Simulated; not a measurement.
CdS, one cell by several methods

```
Cd S
1.0
     4.16884    0.00000    0.00000
    -2.08442    3.61032    0.00000
     0.00000    0.00000    6.77962
Cd S
2 2
Cartesian
  2.0844 1.2034 3.3913
  0.0000 2.4069 0.0015
  2.0844 1.2034 5.9442
  0.0000 2.4069 2.5544
```

Atom numbers follow the list: Cd1, Cd2, S3, S4.

Conventional cell: a = 4.169 Å, b = 4.169 Å, c = 6.780 Å, α = 90.00°, β = 90.00°, γ = 120.00°. Cd (atom 1) is surrounded by 4 S at 2.55 Å. S (atom 3) has 4 Cd at 2.55 Å as nearest neighbours.

Structure from Materials Project entry mp-672 (possibly hypothetical), not relaxed further.

Levels of theory: DFT, r2SCAN, PAW with the program's default frozen-core files, scalar-relativistic; DFT, r2SCAN, all-electron PAW with datasets made for the crystal, scalar-relativistic; DFT, r2SCAN, all-electron LAPW, scalar-relativistic.

For PAW: a Γ-centred 8×8×5 k mesh, Fermi–Dirac smearing of 0.02 eV, cutoff 500 eV, no spin polarisation; the PAW files were made with PBE, and the program remakes their frozen cores for this functional. The crystal-made all-electron datasets (AE datasets) take a cutoff of 260 eV at this cell. LAPW targets a basis error of 1 meV/atom. The runs share mesh, smearing and spin set-up. Plane-wave (PAW) pressures include the program's estimate of the Pulay term.

Stress and pressure are positive in compression.

Spin–orbit coupling is left out, which moves gradients at and beside heavy atoms by some per cent and at worst by a factor of two.

Levels count from the top of the valence band.

| quantity | PAW | AE datasets | LAPW |
| --- | --- | --- | --- |
| pressure (GPa) | -0.26 | -0.27 | -0.27 |
| band gap (eV) | 1.620 | 1.625 | 1.625 |
| highest filled level at L (eV) | -1.290 | -1.289 | -1.289 |
| lowest empty level at L (eV) | 3.875 | 3.879 | 3.879 |
| highest filled level at M (eV) | -0.732 | -0.731 | -0.731 |
| lowest empty level at M (eV) | 4.136 | 4.141 | 4.141 |
| highest filled level at A (eV) | -0.378 | -0.378 | -0.378 |
| lowest empty level at A (eV) | 3.260 | 3.265 | 3.265 |
| field gradient Vzz at Cd1 (10²¹ V/m²) | 0.29 | 0.30 | – |

Cost: 3 timed runs behind this (inputs of 4 atoms) needed 71 to 97 s of wall time each, on one thread (processor not recorded). Launch command: `dft run input.yaml --threads 1 --pin off --max-ram 3072MiB --backend cpu --events-out ev --progress --plain --runs-dir out`. The program was a development build.
